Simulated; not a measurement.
# ZnS (Wurtzite-6H) (P6_3mc): further runs

The runs below take ZnS (Wurtzite-6H) through band structure, single point, equation of state, with PBE.

All numbers are computed with an electronic-structure code; they aren't measurements. Logs are shortened: lines on timing, memory, paths and dates and some standing lists are left out, and cuts for length are marked.

**Experimental background.**

From a printed reference work, monograph, for a bulk crystal of ZnS at 4 K: band gap 3.911 eV (direct).

The runs below are set against these values where they give the same quantity.

### Step 1. The structure

Symmetry: P6_3mc, No. 186, hexagonal system. The conventional cell has a = 3.812 Å, b = 3.812 Å, c = 18.690 Å, α = 90.00°, β = 90.00°, γ = 120.00°. Zn (site symmetry 3m) is surrounded by 4 S at 2.33 to 2.34 Å. Zn (site symmetry 3m) is surrounded by 4 S at 2.33 to 2.34 Å. Around Zn (site symmetry 3m) lie 4 S at 2.33 to 2.34 Å. Around S (site symmetry 3m) lie 4 Zn at 2.33 to 2.34 Å. S (site symmetry 3m) has 4 Zn at 2.33 to 2.34 Å as nearest neighbours. S (site symmetry 3m) has 4 Zn at 2.33 to 2.34 Å as nearest neighbours.

### Step 2. Band structure, PBE

Input file input.yaml:

```yaml
crystal:
  lattice:
    - [3.812, 0.0, 0.0]
    - [-1.906, 3.3012888392, 0.0]
    - [0.0, 0.0, 18.68999]
  atoms:
    - { symbol: Zn, position: [0.3333333333, 0.6666666667, 0.83333] }
    - { symbol: Zn, position: [0.6666666667, 0.3333333333, 0.33333] }
    - { symbol: Zn, position: [0.6666666667, 0.3333333333, 0.66667] }
    - { symbol: Zn, position: [0.3333333333, 0.6666666667, 0.16667] }
    - { symbol: Zn, position: [0.0, 0.0, 0.5] }
    - { symbol: Zn, position: [0.0, 0.0, 0.0] }
    - { symbol: S, position: [0.3333333333, 0.6666666667, 0.95833] }
    - { symbol: S, position: [0.6666666667, 0.3333333333, 0.45833] }
    - { symbol: S, position: [0.6666666667, 0.3333333333, 0.79167] }
    - { symbol: S, position: [0.3333333333, 0.6666666667, 0.29167] }
    - { symbol: S, position: [0.0, 0.0, 0.625] }
    - { symbol: S, position: [0.0, 0.0, 0.125] }
hamiltonian:
  xc: pbe
  pseudopotentials: { kind: paw, level: accurate }
kpoints:
  mp_grid: { grid: [8, 8, 2] }
  band_path:
    path:
      - [[0.0, 0.0, 0.0], [0.5, 0.0, 0.0], [0.3333333333, 0.3333333333, 0.0], [0.0, 0.0, 0.0], [0.0, 0.0, 0.5], [0.5, 0.0, 0.5], [0.3333333333, 0.3333333333, 0.5], [0.0, 0.0, 0.5]]
      - [[0.5, 0.0, 0.5], [0.5, 0.0, 0.0]]
      - [[0.3333333333, 0.3333333333, 0.0], [0.3333333333, 0.3333333333, 0.5]]
    npoints: 10
scf:
  occupations: { method: fermi_dirac, width: 0.05 }
  n_extra_bands: 30
output:
  forces: true
  stress: true
  eigenvalues: true
  fatbands: false
```

Potentials or basis: built-in PAW earlier set.

On the command line:

```sh
> dft run input.yaml --threads 2 --pin off --max-ram 5120MiB --backend cpu --events-out ev --progress --plain --runs-dir out
```

The log of the run:

```text
Warning: RAYON_NUM_THREADS=2 ignored (pool sized by the plan → 2); use --threads N
scf.n_extra_bands = 30 over 78 filled bands (N_el = 156.0): the run solves 108 bands
Engine: dft, aarch64-unknown-linux-gnu
Pseudopotentials: kind: paw, level: accurate
Pseudopotential: Zn, paw, valence charge 20, recommended cutoff 800 eV (high), Zn.paw
Pseudopotential: S, paw, valence charge 6, recommended cutoff 580 eV (normal), S.paw#accurate
Functional definition: PBE
  parameter kappa = 0.804
  parameter beta = 0.06672455060314922
  exchange = pbe_x(kappa = kappa, mu = beta*pi^2/3)
  correlation = pbe_c(beta = beta)
Crystal: 12 atoms, lattice volume = 235.204 Å³
Basis set: ecut = 800 eV, 12021 PW (Γ), exchange–correlation on 72×72×360 points (8 copies of the dense FFT grid, shifted against one another)
Bands: 108, of which v1, the nominal top of the filled ones, is band 78 counted from 1 (77 counted from 0)
Symmetry: 12 space group operations
Space group: P63mc (ITA 186), of the structure as read, at distance tolerance 6.2e-5 Å
k-points: 20 of 128
Non-local potential: Zn, projectors of the file, l = 0: 3, l = 1: 3, l = 2: 3, l = 3: 1
Non-local potential: S, projectors of the file, l = 0: 3, l = 1: 3, l = 2: 2, l = 3: 1, l = 4: 1
PAW form: soft (Blöchl's): semilocal exchange-correlation on the pseudo side does not see the compensation charge
PAW one-centre angular grid: Zn, 590 points (default); XC on 64 Gauss nodes
PAW one-centre angular grid: S, 194 points (default); XC on 64 Gauss nodes
Initial density: superposition of atomic densities (chi_scale 0.1, normalization cell, long waves kept (reshape's long-wave potential 0.00 eV rms))
Initial wavefunctions: pseudopotential atomic-orbital guess
Functional: x = pbe(κ = 0.804, μ = 0.2195149727645171), c = pbe(β = 0.06672455060314922)
SCF iter   1: F=—  HF=-50321.731117 eV  |F-HF|=—  |Δ(HF+E_count)|=         —  Δρ=4.92e-2  dr2=3.24e0  ethr=3.10e-3  ⟨swp⟩=6.1  Hψ=8578  notcnv=0  defer=157
preconditioner: auto → Resta (q_TF=auto, 2.548 Å⁻¹)  ε∞=4.4  [insulator: Δε(μ)=2.332 eV  Ē_g=13.611 eV  σ=0.050 eV  W_gap=1.00  n_scr=80 (ndim 8)  ℏωp=25.2 eV  f_vac=0.033  D(μ)=0.00/eV (n_scr^D=0)  ε∞_Penn≈4.4]
SCF iter   2: F=—  HF=-50321.102104 eV  |F-HF|=—  |Δ(HF+E_count)|=   6.29e-1  Δρ=2.04e-2  dr2=5.70e-1  ethr=2.07e-3  ⟨swp⟩=2.0  Hψ=3598  notcnv=0  defer=462
SCF iter   3: F=—  HF=-50320.985158 eV  |F-HF|=—  |Δ(HF+E_count)|=   1.17e-1  Δρ=1.22e-2  dr2=2.67e-1  ethr=3.65e-4  ⟨swp⟩=2.0  Hψ=4078  notcnv=0  defer=462
SCF iter   4: F=—  HF=-50320.966975 eV  |F-HF|=—  |Δ(HF+E_count)|=   1.82e-2  Δρ=2.44e-3  dr2=1.79e-2  ethr=1.71e-4  ⟨swp⟩=2.2  Hψ=2582  notcnv=0  defer=462
SCF iter   5: F=—  HF=-50320.974996 eV  |F-HF|=—  |Δ(HF+E_count)|=   8.02e-3  Δρ=6.02e-4  dr2=1.09e-3  ethr=1.15e-5  ⟨swp⟩=2.0  Hψ=2700  notcnv=0  defer=462
SCF iter   6: F=—  HF=-50320.976815 eV  |F-HF|=—  |Δ(HF+E_count)|=   1.82e-3  Δρ=2.05e-4  dr2=9.60e-5  ethr=6.97e-7  ⟨swp⟩=2.0  Hψ=2778  notcnv=0  defer=462
SCF iter   7: F=—  HF=-50320.977310 eV  |F-HF|=—  |Δ(HF+E_count)|=   4.94e-4  Δρ=2.59e-4  dr2=6.99e-5  ethr=6.15e-8  ⟨swp⟩=2.0  Hψ=3283  notcnv=0  defer=462
SCF iter   8: F=—  HF=-50320.977287 eV  |F-HF|=—  |Δ(HF+E_count)|=   2.27e-5  Δρ=3.08e-5  dr2=1.38e-6  ethr=4.48e-8  ⟨swp⟩=2.0  Hψ=3258  notcnv=0  defer=462
SCF iter   9: F=-50320.977289 eV  HF=-50320.977289 eV  |F-HF|=1.50e-7  |Δ(HF+E_count)|=   1.54e-6  Δρ=4.65e-6  dr2=6.61e-8  ethr=6.41e-11  ⟨swp⟩=11.2  Hψ=13617  notcnv=0
SCF 1 converged in 9 iterations: F = -50320.977289 eV  dr2 = 6.61e-8
NSCF: frozen V_eff on 93 k-points
SCF converged after 9 iterations
Free energy (F): -50320.977289 eV
Harris-Foulkes:  -50320.977289 eV  (|F-HF|=1.50e-7)
Internal energy: -50320.977289 eV  (E = F + TS)
E sigma→0 (E₀):  -50320.977289 eV
Fermi energy:    8.106178 eV
--- Per-component energies (eV) ---
  E_band       = -3851.452774
  E_kinetic    = 3899.446764
  E_local      = -45264.171426  (includes V_loc(G=0)·N_el)
  E_nonlocal   = 5978.925520
  E_hartree    = 17854.782055
  E_xc         = -1549.400528
  E_vxc        = -1628.130491  (∫ρ·V_xc dr)
  E_paw        = -13689.792167  (= ΣΔE_a, less E_core_relax)
  E_vpaw       = -2547.076711  (= ΣTr[D̂ρ^β], less what the cores' own moments, if any, meet on the grid)
  E_core_relax = -0.001806  (the energy of the cores' relaxation)
  E_aug_tail   = 0.000343  (compensation charges beyond the density's cutoff)
  E_ewald      = -17550.766044
  E_smearing   = -0.000000  (= −TS)
  E_closure    = -0.000000  (closes the sum)
  Σ components = -50320.977289   (vs F -50320.977289, Δ=0.00e0)
--- Forces (eV/Å), atoms counted from 1 ---
  atom   1  Zn     0.00000000    -0.00000000     0.00245605
  atom   2  Zn     0.00000000     0.00000000     0.00245605
  atom   3  Zn     0.00000000    -0.00000000     0.01296113
  atom   4  Zn    -0.00000000     0.00000000     0.01296113
  atom   5  Zn     0.00000000     0.00000000    -0.00351410
  atom   6  Zn    -0.00000000    -0.00000000    -0.00351410
  atom   7  S      0.00000000     0.00000000    -0.02975273
  atom   8  S      0.00000000    -0.00000000    -0.02975273
  atom   9  S     -0.00000000     0.00000000    -0.00662718
  atom  10  S      0.00000000    -0.00000000    -0.00662718
  atom  11  S      0.00000000     0.00000000     0.02445108
  atom  12  S      0.00000000    -0.00000000     0.02445108
  max |Σ_I F_I| component: 5.15e-5 eV/Å
--- Stress (GPa, compression-positive) ---
        2.110169       0.000000       0.000000
        0.000000       2.110169       0.000000
       -0.000000      -0.000000       2.166548
  P = ⅓ Tr σ = 2.1290 GPa (21.290 kbar)
--- Band table (eV; the first three rows and the last of 20) ---
  k-point 0: bands = ["-117.8944", "-117.8944", "-117.8918", "-117.8918", "-117.8830", "-117.8830", "-72.0618", "-72.0618", "-72.0618", "-72.0618", "-72.0608", "-72.0608", "-72.0591", "-72.0591", "-72.0587", "-72.0587", "-72.0587", "-72.0587", "-72.0504", "-72.0504", "-72.0501", "-72.0501", "-72.0501", "-72.0501", "-6.2074", "-6.0057", "-5.9975", "-5.5395", "-5.5310", "-5.2656", "0.6212", "0.6247", "0.6278", "0.6278", "0.6324", "0.6476", "0.6476", "0.6669", "0.6669", "0.7036", "0.7036", "0.7176", "0.7176", "0.7337", "0.7337", "0.7736", "0.7815", "1.1123", "1.1123", "1.1158", "1.1158", "1.1309", "1.1309", "1.1362", "1.1362", "1.1552", "1.1552", "1.1651", "1.1651", "1.3322", "1.6496", "3.0714", "3.0808", "5.2758", "5.2930", "6.1023", "6.1023", "6.2957", "6.2957", "6.3080", "6.3080", "6.7337", "6.7337", "6.7448", "6.7448", "6.9620", "6.9853", "6.9853", "9.1505", "10.1981", "10.2467", "10.3228", "10.3543", "10.4880", "13.2689", "13.3097", "13.3097", "13.3593", "13.4121", "13.5383", "13.5383", "13.7532", "13.7532", "13.8428", "13.8428", "14.1090", "14.1090", "14.2638", "14.2638", "14.7661", "14.8983", "16.0192", "17.4456", "17.4456", "17.7994", "17.7994", "18.4677", "18.4677"]
  k-point 1: bands = ["-117.8944", "-117.8944", "-117.8918", "-117.8918", "-117.8830", "-117.8830", "-72.0618", "-72.0618", "-72.0618", "-72.0618", "-72.0608", "-72.0608", "-72.0591", "-72.0591", "-72.0587", "-72.0587", "-72.0587", "-72.0587", "-72.0504", "-72.0504", "-72.0501", "-72.0501", "-72.0501", "-72.0501", "-6.1538", "-6.1538", "-5.7788", "-5.7788", "-5.3408", "-5.3408", "0.6225", "0.6225", "0.6348", "0.6348", "0.6348", "0.6348", "0.6643", "0.6643", "0.6854", "0.6854", "0.6854", "0.6854", "0.7283", "0.7283", "0.7283", "0.7283", "1.0204", "1.0204", "1.1142", "1.1142", "1.1142", "1.1142", "1.1327", "1.1327", "1.1327", "1.1327", "1.1609", "1.1609", "1.1609", "1.1609", "2.1904", "2.1904", "4.1367", "4.1367", "6.1547", "6.1547", "6.1547", "6.1547", "6.3770", "6.3770", "6.5131", "6.5131", "6.5131", "6.5131", "6.9171", "6.9171", "6.9171", "6.9171", "9.6279", "9.6279", "10.2585", "10.2585", "10.5213", "10.5213", "13.3082", "13.3082", "13.3966", "13.3966", "13.3966", "13.3966", "13.8327", "13.8327", "13.8327", "13.8327", "13.8804", "13.8804", "14.1771", "14.1771", "14.1771", "14.1771", "15.6825", "15.6825", "17.6683", "17.6683", "17.6683", "17.6683", "18.3238", "18.3238"]
  k-point 2: bands = ["-117.8944", "-117.8944", "-117.8918", "-117.8918", "-117.8830", "-117.8830", "-72.0619", "-72.0619", "-72.0618", "-72.0618", "-72.0608", "-72.0608", "-72.0591", "-72.0591", "-72.0587", "-72.0587", "-72.0587", "-72.0587", "-72.0504", "-72.0504", "-72.0501", "-72.0501", "-72.0501", "-72.0501", "-6.1019", "-5.9086", "-5.9003", "-5.4651", "-5.4567", "-5.2075", "0.6069", "0.6117", "0.6292", "0.6451", "0.6488", "0.6710", "0.6796", "0.6893", "0.6901", "0.7029", "0.7130", "0.7321", "0.7388", "0.7463", "0.7652", "0.7940", "0.8068", "1.0964", "1.1011", "1.1039", "1.1137", "1.1174", "1.1271", "1.1293", "1.1441", "1.1502", "1.1599", "1.1679", "1.1700", "1.3687", "1.8065", "3.1200", "3.1281", "5.0267", "5.0521", "5.3498", "5.6287", "5.6483", "5.8566", "6.0431", "6.0783", "6.0862", "6.2376", "6.3292", "6.5730", "6.5814", "6.8313", "6.8560", "9.9362", "10.7685", "10.8978", "10.9237", "10.9929", "11.1778", "12.6398", "12.6928", "13.0230", "13.4009", "13.5693", "13.5797", "13.6244", "13.8121", "13.8697", "13.8760", "14.0414", "14.3043", "14.3328", "14.5422", "14.5424", "14.7850", "14.9286", "15.8353", "16.5239", "16.9158", "17.3783", "17.6876", "17.7822", "18.0197"]
  k-point 19: bands = ["-117.8944", "-117.8944", "-117.8918", "-117.8918", "-117.8830", "-117.8830", "-72.0620", "-72.0620", "-72.0619", "-72.0619", "-72.0608", "-72.0608", "-72.0591", "-72.0591", "-72.0588", "-72.0588", "-72.0588", "-72.0588", "-72.0504", "-72.0504", "-72.0502", "-72.0502", "-72.0501", "-72.0501", "-5.1054", "-5.1054", "-5.0425", "-5.0425", "-4.9835", "-4.9835", "0.7002", "0.7002", "0.7341", "0.7341", "0.7877", "0.7877", "0.8177", "0.8177", "0.8520", "0.8520", "0.9055", "0.9055", "1.0041", "1.0041", "1.0339", "1.0339", "1.0757", "1.0757", "1.1129", "1.1129", "1.1351", "1.1351", "1.1536", "1.1536", "1.3487", "1.3487", "1.3904", "1.3904", "1.4617", "1.4617", "2.1639", "2.1639", "2.3835", "2.3835", "2.5309", "2.5309", "3.7343", "3.7343", "4.0703", "4.0703", "4.4758", "4.4758", "4.9361", "4.9361", "5.3094", "5.3094", "5.5675", "5.5675", "11.4093", "11.4093", "11.7194", "11.7194", "12.1188", "12.1188", "12.9012", "12.9012", "13.1310", "13.1310", "13.5946", "13.5946", "14.2322", "14.2322", "14.9715", "14.9715", "15.4732", "15.4732", "15.8571", "15.8571", "16.5253", "16.5253", "16.7207", "16.7207", "17.5798", "17.5798", "18.0600", "18.0600", "18.2522", "18.2522"]
```

Run time: 5.7 min. Hardware: 2 threads of Arm Neoverse V1, shared host; peak memory 3.1 GiB.

Results:

```yaml
Free_energy: -50320.9773 eV
Pressure: 2.1 GPa
Largest_force: 0.030 eV/Å
Band_gap_on_the_k_mesh: 2.17 eV, direct
Band_gap_along_the_path: 2.17 eV, direct
```

Forces in eV/Å, atoms in the order of the input:
```
Zn   0.000  0.000  0.002
Zn   0.000  0.000  0.002
Zn   0.000  0.000  0.013
Zn   0.000  0.000  0.013
Zn   0.000  0.000 -0.004
Zn   0.000  0.000 -0.004
S    0.000  0.000 -0.030
S    0.000  0.000 -0.030
S    0.000  0.000 -0.007
S    0.000  0.000 -0.007
S    0.000  0.000  0.024
S    0.000  0.000  0.024
```

Levels at the corners of the path, in eV from the valence-band top:
```csv
point,band 75,band 76,band 77,band 78,band 79,band 80,band 81,band 82
Γ,-0.24,-0.02,0.00,0.00,2.17,3.21,3.26,3.34
M,-1.27,-1.26,-1.09,-0.88,3.44,3.56,3.60,3.87
K,-1.90,-1.55,-1.49,-1.49,4.42,4.42,4.42,5.34
Γ,-0.24,-0.02,0.00,0.00,2.17,3.21,3.26,3.34
A,-0.07,-0.07,-0.07,-0.07,2.64,2.64,3.27,3.27
L,-1.22,-1.22,-0.99,-0.99,3.37,3.37,3.85,3.85
H,-1.70,-1.70,-1.56,-1.56,4.67,4.67,4.75,4.75
A,-0.07,-0.07,-0.07,-0.07,2.64,2.64,3.27,3.27
L,-1.22,-1.22,-0.99,-0.99,3.37,3.37,3.85,3.85
M,-1.27,-1.26,-1.09,-0.88,3.44,3.56,3.60,3.87
K,-1.90,-1.55,-1.49,-1.49,4.42,4.42,4.42,5.34
H,-1.70,-1.70,-1.56,-1.56,4.67,4.67,4.75,4.75
```

Caveat: the cell's inner coordinates are idealised or old, which leaves forces on the atoms.

(Part 1 of 2 ends here.)
